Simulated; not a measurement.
# PbI2: equation of state

An exercise on one series of results from a longer session: the logs are not shown, and one member is left open.

Method: DFT PBEsol, scalar-relativistic.

## The system as given

It takes space group P-3m1 (No. 164, trigonal). The conventional cell has a = 4.555 Å, b = 4.555 Å, c = 6.977 Å, α = 90.00°, β = 90.00°, γ = 120.00°. Around Pb (site symmetry -3m) lie 6 I at 3.21 Å. I (site symmetry 3m) has 3 Pb at 3.21 Å in its first shell of neighbours.

Structure file:

```
Pb I
1.0
     4.55500    0.00000    0.00000
    -2.27750    3.94475    0.00000
     0.00000    0.00000    6.97700
Pb I
1 2
Direct
  0.00000 0.00000 0.00000
  0.33333 0.66667 0.26500
  0.66667 0.33333 0.73500
```

Atoms are numbered in the order of the input: Pb1, I2, I3.

The first run:

input.yaml

```yaml
crystal:
  lattice:
    - [4.4620165431, 0.0, 0.0]
    - [-2.2310082716, 3.8642196784, 0.0]
    - [0.0, 0.0, 6.8345722805]
  atoms:
    - { symbol: Pb, position: [0.0, 0.0, 0.0] }
    - { symbol: I, position: [0.3333333333, 0.6666666667, 0.265] }
    - { symbol: I, position: [0.6666666667, 0.3333333333, 0.735] }
kpoints:
  mp_grid: { grid: [8, 8, 5] }
  band_path:
    path:
      - [0.0, 0.0, 0.0]
      - [0.5, 0.0, 0.0]
      - [0.3333333333, 0.3333333333, 0.0]
      - [0.0, 0.0, 0.0]
      - [0.0, 0.0, 0.5]
      - [0.5, 0.0, 0.5]
      - [0.3333333333, 0.3333333333, 0.5]
      - [0.0, 0.0, 0.5]
      - [0.5, 0.0, 0.5]
    npoints: 5
scf:
  occupations: { method: fermi_dirac, width: 0.02 }
hamiltonian:
  xc: pbesol
  pseudopotentials: { kind: all_electron, lapw: { basis_error: 0.001 } }
output:
  forces: true
  stress: true
  eigenvalues: true
```

On the command line:

```console
$ dft run input.yaml --threads 1 --pin off --max-ram 4096MiB --backend cpu --events-out ev --progress --plain --runs-dir out
```

Steps of the session up to this table: Volume × 0.94, LAPW; Volume × 0.94, PAW; Volume × 0.94, crystal datasets; Volume × 0.98, LAPW; Volume × 0.98, PAW; Volume × 0.98, crystal datasets; Volume × 1.01, LAPW; Volume × 1.01, PAW; Volume × 1.01, crystal datasets; Volume × 1.04, LAPW; Volume × 1.04, PAW; Volume × 1.04, crystal datasets.

One table of the session follows, with a row left open; its other results are not shown here.

It belongs to the step «The equation of state». 

| method | volume (Å³/atom) | gap on the k mesh (eV) | largest force (eV/Å) |
| --- | --- | --- | --- |
| LAPW | 39.281 | 2.12 | 0.346 |
| LAPW | 40.953 | 2.17 | 0.113 |
| LAPW | 42.206 | 2.20 | 0.040 |
| LAPW | 43.460 | 2.22 | 0.176 |
| PAW | 39.281 | 2.12 | 0.344 |
| PAW | 40.953 | 2.17 | 0.112 |
| PAW | 42.206 | 2.20 | 0.041 |
| PAW | 43.460 | 2.22 | 0.176 |
| crystal datasets | 39.281 | 2.12 | 0.346 |
| crystal datasets | 40.953 | 2.17 | 0.113 |
| crystal datasets | 42.206 | 2.20 | 0.040 |
| crystal datasets | 43.460 | ? | ? |

**Question.** Estimate the row for crystal datasets, 43.460.

**Answer.** gap on the k mesh (eV): 2.22; largest force (eV/Å): 0.175.

To keep in mind: Warnings in the runs' records: gradients without spin orbit, crystal datasets made.

Cost: 12 timed runs behind this (inputs of 3 atoms) needed 6.9 to 33 s of wall time each (median 8.3 s), on one thread of AMD EPYC 7R43 (Zen 3). The hosts were shared with other jobs. The program was a development build.
